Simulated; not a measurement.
**How much do the gradients of LiAlGeO₄ depend on the method?**

Cell: a structure deposited in the COD, its atoms then relaxed with PBE in this cell.

```cif
data_LiAlGeO4
_symmetry_space_group_name_H-M 'R-3:H'
_symmetry_Int_Tables_number 148
_cell_length_a 13.7680
_cell_length_b 13.7680
_cell_length_c 9.1920
_cell_angle_alpha 90.000
_cell_angle_beta 90.000
_cell_angle_gamma 120.000
loop_
_atom_site_label
_atom_site_type_symbol
_atom_site_symmetry_multiplicity
_atom_site_Wyckoff_symbol
_atom_site_fract_x
_atom_site_fract_y
_atom_site_fract_z
Li Li 18 f 0.2090 0.1865 0.2597
Al Al 18 f 0.2111 0.1948 0.5804
Ge Ge 18 f 0.5520 0.8622 0.5829
O19 O 18 f 0.2191 0.1201 0.4338
O25 O 18 f 0.5434 0.7812 0.7393
O31 O 18 f 0.0022 0.6693 0.5933
O37 O 18 f 0.2041 0.1267 0.7503
```

One atom of each set is listed; the run and its k-mesh use a cell of 42 atoms with edges of 8.52, 8.52, 8.52 Å.

First run. The numbers come from a DFT calculation (PBE, plane waves and PAW, scalar-relativistic, 420 eV cutoff, Γ-centred 3×3×3 k-points, Fermi–Dirac smearing 0.02 eV).

```json
{"site": "Li", "V_zz (10²¹ V/m²)": "0.12", "η": "0.63"}
{"site": "Al", "V_zz (10²¹ V/m²)": "-1.77", "η": "0.92"}
{"site": "Ge", "V_zz (10²¹ V/m²)": "7.02", "η": "0.74"}
{"site": "O19", "V_zz (10²¹ V/m²)": "3.61", "η": "0.49"}
{"site": "O25", "V_zz (10²¹ V/m²)": "11.74", "η": "0.72"}
{"site": "O31", "V_zz (10²¹ V/m²)": "10.70", "η": "0.38"}
{"site": "O37", "V_zz (10²¹ V/m²)": "10.35", "η": "0.46"}
```

Second run. The same atoms and settings, except that the functional is r2SCAN and the cutoff is 500 eV.

(1) Given the first result, estimate the second.

Results:

(1) 

```csv
site,V_zz,η,change of V_zz
Li,0.12,0.63,0.00
Al,-1.74,0.91,+0.03
Ge,7.25,0.74,+0.23
O19,3.41,0.46,-0.20
O25,11.72,0.71,-0.02
O31,10.74,0.36,+0.04
O37,10.36,0.44,+0.01
```

The largest change of V_zz is on Ge, from 7.02 to 7.25. In per cent, |V_zz| changes by -1 on Al, +3 on Ge, -5 to 0 on O (all sites that start above 0.5).

For the first run: With these PAW files V_zz is typically within 2 to 3 % of all-electron values, but misses above 10 % occur on Li.
For the second run: The largest force is 0.5 eV/Å, so the atoms aren't at the calculated equilibrium and relaxing them would move these values. With these PAW files V_zz is typically within 2 to 3 % of all-electron values, but misses above 10 % occur on Al, Li.

Of two timed runs behind this (inputs of 42 atoms), the shorter needed 78 s of wall time and the longer 2 min, on one thread of Intel Xeon Platinum 8488C (Sapphire Rapids). Launch command: `dft run input.yaml --threads 1 --pin off --max-ram 3072MiB --backend cpu --events-out ev --progress --plain --runs-dir out`. The hosts were shared with other jobs. The program was a development build.
